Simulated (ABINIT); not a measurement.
Runs of ABINIT 10.8.3 (patched build) on Ti2C. It takes space group R-3m (No. 166, trigonal). The conventional cell has a = 3.081 Å, b = 3.081 Å, c = 14.441 Å, α = 90.00°, β = 90.00°, γ = 120.00°. Around Ti (site symmetry 3m) lie 3 C at 2.11 Å. C (site symmetry -3m) is surrounded by 6 Ti at 2.11 Å. The cell comes from a database or a generator and needn't be the stable form of this composition.

| level | gap on the mesh (eV) | pressure (GPa) | largest force (eV/Å) |
| --- | --- | --- | --- |
| WC | none | (a) | 0.11 |
| PW91 | none | 0.8 | 0.04 |
| RPBE | none | 4.6 | 0.17 |
| r2SCAN | none | 3.2 | 0.04 |
| revPBE | none | 3.7 | 0.14 |
| AM05 | none | -4.5 | 0.18 |
| PBEsol | none | -4.1 | 0.13 |
| LDA | none | -8.7 | (b) |
| BLYP | none | 6.5 | 0.26 |
| SCAN | none | 4.4 | 0.10 |

Alike in all rows: task single point; potentials or basis JTH PAW PBE v2.0; no spin polarisation; cell as given; k mesh 10 × 10 × 10; cutoff (eV) 626; smearing fermi-dirac 0.05 eV.

Problem. Fill in the values left out.

Solution. (a) -3.7; (b) 0.32.

Caveats: the PAW data sets were made with another functional, which shifts forces and pressure a little.

A gap of «none» marks a metal or a gap under the smearing width.

Runs at the PBE level aren't shown here.

Run times: 10 timed runs behind this (inputs of 3 atoms) took 4.2 to 16 min of wall time each (median 4.4 min), on one thread of Arm Neoverse V1. For example: PBEsol single point, 4.2 min; WC single point, 4.3 min; RPBE single point, 4.4 min; BLYP single point, 4.4 min; PW91 single point, 4.5 min; r2SCAN single point, 16 min. Each time covers all that its run computed. The hosts were shared with other jobs.
